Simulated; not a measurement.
# TaSeS (P3m1): one cell, many starting occupations (series 2)

Task: map the metastable states of TaSeS (P3m1) by varying the start. Cell and atoms stay fixed.

Method: DFT PBE+U (U = 5 eV, J = 0.5 eV on Ta d), plane waves, PAW, no spin–orbit coupling unless a run says so.

## (1) Starting point

The structure is trigonal, space group P3m1 (No. 156). Conventional cell: a = 3.433 Å, b = 3.433 Å, c = 6.400 Å, α = 90.00°, β = 90.00°, γ = 120.00°. Around S (site symmetry 3m) lie 3 Ta at 2.49 Å. Se (site symmetry 3m) has 3 Ta at 2.62 Å as nearest neighbours. Ta (site symmetry 3m) has 3 S at 2.49 Å and 3 Se at 2.62 Å as nearest neighbours.

Structure file:

```
S Se Ta
1.0
     3.43333    0.00000    0.00000
    -1.71666    2.97335    0.00000
     0.00000    0.00000    6.39995
S Se Ta
1 1 1
Direct
  0.33333 0.66667 0.24549
  0.66667 0.33333 0.74391
  0.00000 0.00000 0.01060
```

Magnetic order typed: ferromagnetic.

The runs: random orbitals: single harmonics, second filling; random orbitals: fully mixed, first filling; random orbitals: single harmonics, first filling; random orbitals: fully mixed, one electron more; random orbitals: drawn by pairs, first filling.

An earlier series on this cell reached its lowest free state from «from atoms, symmetry kept, no search», perhaps among other starts.

## (2) Random orbitals: single harmonics, second filling

Input file input.yaml:

```yaml
crystal:
  lattice:
    - [3.43332823, 0.0, 0.0]
    - [-1.71666411, 2.97334946, 0.0]
    - [0.0, 0.0, 6.39995085]
  atoms:
    - { symbol: S, position: [0.3333333333, 0.6666666667, 0.245495] }
    - { symbol: Se, position: [0.6666666667, 0.3333333333, 0.743908] }
    - { symbol: Ta, position: [0.0, 0.0, 0.010597], spin: 1.0 }
basis:
  ecutwfc: 420
  ecutrho_ratio: 4
kpoints:
  mp_grid: { grid: [6, 6, 3] }
hamiltonian:
  xc: pbe
  hubbard:
    sites:
      - { site: 2, l: d, u: 5.0, j: 0.5, starting_ns: [{ spin: up, occupation_matrix: s2up }, { spin: down, occupation_matrix: s2down }] }
    occupation_matrices:
      s2up:
        matrix:
          - [0.97, 0.0, 0.0, 0.0, 0.0]
          - [0.0, 0.02, 0.0, 0.0, 0.0]
          - [0.0, 0.0, 0.02, 0.0, 0.0]
          - [0.0, 0.0, 0.0, 0.02, 0.0]
          - [0.0, 0.0, 0.0, 0.0, 0.02]
      s2down:
        matrix:
          - [0.02, 0.0, 0.0, 0.0, 0.0]
          - [0.0, 0.02, 0.0, 0.0, 0.0]
          - [0.0, 0.0, 0.02, 0.0, 0.0]
          - [0.0, 0.0, 0.0, 0.02, 0.0]
          - [0.0, 0.0, 0.0, 0.0, 0.02]
    ns_hold: { iters: 5 }
scf:
  occupations: { method: gaussian, width: 0.05 }
  lower_state_search: "off"
  max_iter: 150
output:
  forces: true
  stress: true
  eigenvalues: true
  populations: true
  hubbard: { sites: [{ site: 2, l: d }] }
magnetization:
  spin_polarized: true
```

The typed matrices put 0.97 on the chosen orbitals and 0.02 on the others, and are held for 5 cycles.

On the command line:

```bash
$ dft run input.yaml --threads 2 --pin off --max-ram 3072MiB --backend cpu --events-out ev --progress --plain --runs-dir out
```

Standard output (excerpt; [...] marks lines left out):

```text
Warning: RAYON_NUM_THREADS=2 ignored (pool sized by the plan → 2); use --threads N
S: projections on atomic orbitals take those of the free atom [Ne] 3s2 3p4, of charge +0.00 (hamiltonian.pseudopotentials.projection_atoms); the dataset's partial waves leave at most 1.6e-7 of an orbital's norm unspanned inside its sphere
Se: projections on atomic orbitals take those of the free atom [Ar] 3d10 4s2 4p4, of charge +0.00 (hamiltonian.pseudopotentials.projection_atoms); the dataset's partial waves leave at most 2.3e-6 of an orbital's norm unspanned inside its sphere
Ta: projections on atomic orbitals take those of the free atom [Kr 4d10 4f14] 5s2 5p6 5d3 6s2, of charge +0.00 (hamiltonian.pseudopotentials.projection_atoms); the dataset's partial waves leave at most 6.0e-5 of an orbital's norm unspanned inside its sphere
[...]
Pseudopotentials: kind: paw
Pseudopotential: S, paw, valence charge 6, recommended cutoff 420 eV (normal), S.paw
Pseudopotential: Se, paw, valence charge 16, recommended cutoff 420 eV (normal), Se.paw
Pseudopotential: Ta, paw, valence charge 13, recommended cutoff 420 eV (normal), Ta.paw
Functional definition: PBE
[...]
Crystal: 3 atoms, lattice volume = 65.334 Å³
Basis set: ecut = 420 eV, 1305 PW (Γ), exchange–correlation on 48×48×90 points (8 copies of the dense FFT grid, shifted against one another)
Bands: 22, of which v1, the nominal top of the filled ones, is band 18 counted from 1 (17 counted from 0)
[...]
  site 2 (l=d) ↓: largest change of an orbital's occupation 0.3790; electrons 0.1000 specified, 1.2719 found; spectral distance 0.5879
--- Forces (eV/Å), atoms counted from 1 ---
  atom   1  S      0.00000000    -0.00000000    -0.06343381
  atom   2  Se    -0.00000000     0.00000000     0.05464835
  atom   3  Ta    -0.00000000     0.00000000     0.00877907
[...]
--- Stress (GPa, compression-positive) ---
        8.002634       0.000000       0.000000
        0.000000       8.002634       0.000000
        0.000000       0.000000       0.769276
  P = ⅓ Tr σ = 5.5915 GPa (55.915 kbar)
--- Band table (eV; the first three rows and the last of 34) ---
[... band rows left out ...]
[...]
Occupation matrices written to <dir>
--- Löwdin populations: 3 sites ---
  site symbol       q [e]    m [muB]
     0      S      6.3124    -0.0585
     1     Se     16.2417    -0.1169
     2     Ta     12.2546     1.1472
  spilling = 0.005466 (of n_electrons = 35.000000)
--- Occupation matrices: 1 shell (run DFT+U table (all-electron-ortho-atomic); ε = 9.48e-4) ---
  Ta2 d_5D: site group C3v (3m)
  Ta2 d_5D up     Tr n = 2.3917  λ = 0.378 0.378 0.425 0.425 0.785  [2× x2-y2 0.49 E(1.00) | 2× xz 0.49 E(1.00) | z2 1.00 A1(1.00)]
  Ta2 d_5D dn     Tr n = 1.2719  λ = 0.130 0.172 0.172 0.399 0.399  [z2 1.00 A1(1.00) | 2× x2-y2 0.32 E(1.00) | 2× xz 0.32 E(1.00)]
  specified occupation → Ta2 d_5D up: matrix, ‖Δ‖_F = 0.7866, Tr Δ = -1.3417, displaced = 0.8555, d_λ = 0.7866; orbital distance = 0.0000
  specified occupation → Ta2 d_5D dn: matrix, ‖Δ‖_F = 0.5879, Tr Δ = -1.1719, displaced = 0.5859, d_λ = 0.5879; orbital distance = 0.0000
  Tr n, λ and their labels are of the run-group-symmetrised matrices; stabiliser: 6 of 12 elements of G0×{1,Θ} (closed), max defect 1.5e-15 at τ = 2.0e-4
```

Run time: 8.2 s. Hardware: 2 threads of Arm Neoverse V2, shared host; peak memory 0.4 GiB.

Result: a gap on the mesh of 0.23 eV, pressure 5.6 GPa, moments in spheres Se -0.07; Ta 0.62 μB, largest force component 0.06 eV/Å, 6 symmetry operations imposed.

The shells' filling, with natural orbitals sorted by occupation:

| shell | channel | electrons | over 0.8 | 0.2 to 0.8 | under 0.2 |
| --- | --- | --- | --- | --- | --- |
| Ta 5d (atom 3) | up | 2.39 | 0 | 5 | 0 |
| Ta 5d (atom 3) | down | 1.27 | 0 | 2 | 3 |

## (3) Random orbitals: fully mixed, first filling

input.yaml, as its differences from that of step 2:

```diff
@@ -22,7 +22,7 @@
         matrix:
-          - [0.97, 0.0, 0.0, 0.0, 0.0]
-          - [0.0, 0.02, 0.0, 0.0, 0.0]
-          - [0.0, 0.0, 0.02, 0.0, 0.0]
-          - [0.0, 0.0, 0.0, 0.02, 0.0]
-          - [0.0, 0.0, 0.0, 0.0, 0.02]
+          - [0.16468, -0.28566, -0.08162, -0.06307, 0.15581]
+          - [-0.28566, 0.58399, 0.16114, 0.12452, -0.30763]
+          - [-0.08162, 0.16114, 0.06604, 0.03558, -0.08789]
+          - [-0.06307, 0.12452, 0.03558, 0.04749, -0.06792]
+          - [0.15581, -0.30763, -0.08789, -0.06792, 0.1878]
       s2down:
```

The typed matrices are held for 5 cycles.

On the command line:

```bash
$ dft run input.yaml --threads 2 --pin off --max-ram 3072MiB --backend cpu --events-out ev --progress --plain --runs-dir out
```

Standard output (excerpt; [...] marks lines left out):

```text
Warning: crystal.symmetry: narrowed to the stabiliser of the occupation matrices — unitary ops 6 → 1; lowered by the specified shell (site 2, l: d); largest admitted image defect 2.2e-16, smallest excluded 3.7e-1 — at a splitting's scale: the group the occupation matrices' own texture admits
Warning: RAYON_NUM_THREADS=2 ignored (pool sized by the plan → 2); use --threads N
S: projections on atomic orbitals take those of the free atom [Ne] 3s2 3p4, of charge +0.00 (hamiltonian.pseudopotentials.projection_atoms); the dataset's partial waves leave at most 1.6e-7 of an orbital's norm unspanned inside its sphere
Se: projections on atomic orbitals take those of the free atom [Ar] 3d10 4s2 4p4, of charge +0.00 (hamiltonian.pseudopotentials.projection_atoms); the dataset's partial waves leave at most 2.3e-6 of an orbital's norm unspanned inside its sphere
Ta: projections on atomic orbitals take those of the free atom [Kr 4d10 4f14] 5s2 5p6 5d3 6s2, of charge +0.00 (hamiltonian.pseudopotentials.projection_atoms); the dataset's partial waves leave at most 6.0e-5 of an orbital's norm unspanned inside its sphere
[...]
Pseudopotentials: kind: paw
[...]
WARN: hamiltonian.hubbard: on 1 of 2 specified blocks the occupation matrix of this SCF's result fails the test of the specified filling. At site 2 ↑ (sites count from 0 in the list of atoms of the cell that this SCF solves) the least filled combination of the orbitals specified full has [...]
--- Stress (GPa, compression-positive) ---
        6.457937      -0.000025      -0.000021
       -0.000025       6.457874       0.000030
       -0.000021       0.000031       1.246480
  P = ⅓ Tr σ = 4.7208 GPa (47.208 kbar)
--- Band table (eV; the first three rows and the last of 112) ---
[... band rows left out ...]
[...]
Occupation matrices written to <dir>
--- Löwdin populations: 3 sites ---
  site symbol       q [e]    m [muB]
     0      S      6.3045    -0.1021
     1     Se     16.2251    -0.1869
     2     Ta     12.2821     1.2583
  spilling = 0.005379 (of n_electrons = 35.000000)
--- Occupation matrices: 1 shell (run DFT+U table (all-electron-ortho-atomic); ε = 4.52e-3) ---
  Ta2 d_5D: site group C3v (3m)
  Ta2 d_5D up     Tr n = 2.4656  λ = 0.397 0.397 0.512 0.580 0.580  [2× xy 0.33 E(1.00) | z2 1.00 A1(1.00) | 2× xz 0.33 E(1.00)]
  Ta2 d_5D dn     Tr n = 1.2329  λ = 0.142 0.153 0.153 0.393 0.393  [z2 1.00 A1(1.00) | 2× x2-y2 0.33 E(1.00) | 2× yz 0.33 E(1.00)]
  specified occupation → Ta2 d_5D up: matrix, ‖Δ‖_F = 1.0203, Tr Δ = -1.4156, displaced = 1.1273, d_λ = 0.9961; orbital distance = 0.8583
  specified occupation → Ta2 d_5D dn: matrix, ‖Δ‖_F = 0.5729, Tr Δ = -1.1329, displaced = 0.5665, d_λ = 0.5729; orbital distance = 0.0000
  Tr n, λ and their labels are of the run-group-symmetrised matrices; stabiliser: 6 of 12 elements of G0×{1,Θ} (closed), max defect 3.7e-5 at τ = 9.6e-4
```

It took 87 s on 2 threads of Arm Neoverse V2, shared host; peak memory 0.69 GiB.

Result: no gap, pressure 4.7 GPa, moments in spheres S -0.06; Se -0.12; Ta 0.67 μB, largest force component 0.10 eV/Å, 1 symmetry operation imposed. The program reports that the typed filling wasn't kept.

The shells' filling, with natural orbitals sorted by occupation:

| shell | channel | electrons | over 0.8 | 0.2 to 0.8 | under 0.2 |
| --- | --- | --- | --- | --- | --- |
| Ta 5d (atom 3) | up | 2.47 | 0 | 5 | 0 |
| Ta 5d (atom 3) | down | 1.23 | 0 | 2 | 3 |

## (4) Random orbitals: single harmonics, first filling

input.yaml, as its differences from that of step 3:

```diff
@@ -22,7 +22,7 @@
         matrix:
-          - [0.16468, -0.28566, -0.08162, -0.06307, 0.15581]
-          - [-0.28566, 0.58399, 0.16114, 0.12452, -0.30763]
-          - [-0.08162, 0.16114, 0.06604, 0.03558, -0.08789]
-          - [-0.06307, 0.12452, 0.03558, 0.04749, -0.06792]
-          - [0.15581, -0.30763, -0.08789, -0.06792, 0.1878]
+          - [0.02, 0.0, 0.0, 0.0, 0.0]
+          - [0.0, 0.02, 0.0, 0.0, 0.0]
+          - [0.0, 0.0, 0.02, 0.0, 0.0]
+          - [0.0, 0.0, 0.0, 0.02, 0.0]
+          - [0.0, 0.0, 0.0, 0.0, 0.97]
       s2down:
@@ -34,3 +34,3 @@
           - [0.0, 0.0, 0.0, 0.0, 0.02]
-    ns_hold: { iters: 5 }
+    ns_hold: until_converged
 scf:
```

The typed matrices put 0.97 on the chosen orbitals and 0.02 on the others, and are held until the SCF converges, then released.

On the command line:

```bash
$ dft run input.yaml --threads 2 --pin off --max-ram 3072MiB --backend cpu --events-out ev --progress --plain --runs-dir out
```

Standard output (excerpt; [...] marks lines left out):

```text
Warning: crystal.symmetry: narrowed to the stabiliser of the occupation matrices — unitary ops 6 → 2; lowered by the specified shell (site 2, l: d); largest admitted image defect 3.2e-9, smallest excluded 7.1e-1 — at a splitting's scale: the group the occupation matrices' own texture admits
Warning: RAYON_NUM_THREADS=2 ignored (pool sized by the plan → 2); use --threads N
S: projections on atomic orbitals take those of the free atom [Ne] 3s2 3p4, of charge +0.00 (hamiltonian.pseudopotentials.projection_atoms); the dataset's partial waves leave at most 1.6e-7 of an orbital's norm unspanned inside its sphere
Se: projections on atomic orbitals take those of the free atom [Ar] 3d10 4s2 4p4, of charge +0.00 (hamiltonian.pseudopotentials.projection_atoms); the dataset's partial waves leave at most 2.3e-6 of an orbital's norm unspanned inside its sphere
Ta: projections on atomic orbitals take those of the free atom [Kr 4d10 4f14] 5s2 5p6 5d3 6s2, of charge +0.00 (hamiltonian.pseudopotentials.projection_atoms); the dataset's partial waves leave at most 6.0e-5 of an orbital's norm unspanned inside its sphere
[...]
Pseudopotentials: kind: paw
[...]
WARN: hamiltonian.hubbard: on 1 of 2 specified blocks the occupation matrix of this SCF's result fails the test of the specified filling. At site 2 ↑ (sites count from 0 in the list of atoms of the cell that this SCF solves) the least filled combination of the orbitals specified full has [...]
--- Stress (GPa, compression-positive) ---
        6.457840      -0.000000       0.000000
       -0.000000       6.457788       0.000076
        0.000000       0.000076       1.246324
  P = ⅓ Tr σ = 4.7207 GPa (47.207 kbar)
--- Band table (eV; the first three rows and the last of 68) ---
[... band rows left out ...]
[...]
Occupation matrices written to <dir>
--- Löwdin populations: 3 sites ---
  site symbol       q [e]    m [muB]
     0      S      6.3045    -0.1021
     1     Se     16.2251    -0.1869
     2     Ta     12.2821     1.2583
  spilling = 0.005379 (of n_electrons = 35.000000)
--- Occupation matrices: 1 shell (run DFT+U table (all-electron-ortho-atomic); ε = 1.26e-3) ---
  Ta2 d_5D: site group C3v (3m)
  Ta2 d_5D up     Tr n = 2.4656  λ = 0.397 0.397 0.512 0.580 0.580  [2× xy 0.33 E(1.00) | z2 1.00 A1(1.00) | 2× xz 0.33 E(1.00)]
  Ta2 d_5D dn     Tr n = 1.2329  λ = 0.142 0.153 0.153 0.393 0.393  [z2 1.00 A1(1.00) | 2× xy 0.33 E(1.00) | 2× xz 0.33 E(1.00)]
  specified occupation → Ta2 d_5D up: matrix, ‖Δ‖_F = 1.1038, Tr Δ = -1.4156, displaced = 1.2247, d_λ = 0.9961; orbital distance = 1.0740
  specified occupation → Ta2 d_5D dn: matrix, ‖Δ‖_F = 0.5729, Tr Δ = -1.1329, displaced = 0.5665, d_λ = 0.5729; orbital distance = 0.0000
  Tr n, λ and their labels are of the run-group-symmetrised matrices; stabiliser: 6 of 12 elements of G0×{1,Θ} (closed), max defect 3.1e-5 at τ = 2.7e-4
```

Wall time 34 s (2 threads of Arm Neoverse V2, shared host); peak memory 0.47 GiB.

Result: no gap, pressure 4.7 GPa, moments in spheres S -0.06; Se -0.12; Ta 0.67 μB, largest force component 0.10 eV/Å, 2 symmetry operations imposed. The program reports that the typed filling wasn't kept.

How the shells are filled (orbitals counted by the eigenvalues of the occupation matrices):

| shell | channel | electrons | over 0.8 | 0.2 to 0.8 | under 0.2 |
| --- | --- | --- | --- | --- | --- |
| Ta 5d (atom 3) | up | 2.47 | 0 | 5 | 0 |
| Ta 5d (atom 3) | down | 1.23 | 0 | 2 | 3 |

(Part 1 of 2 ends here.)
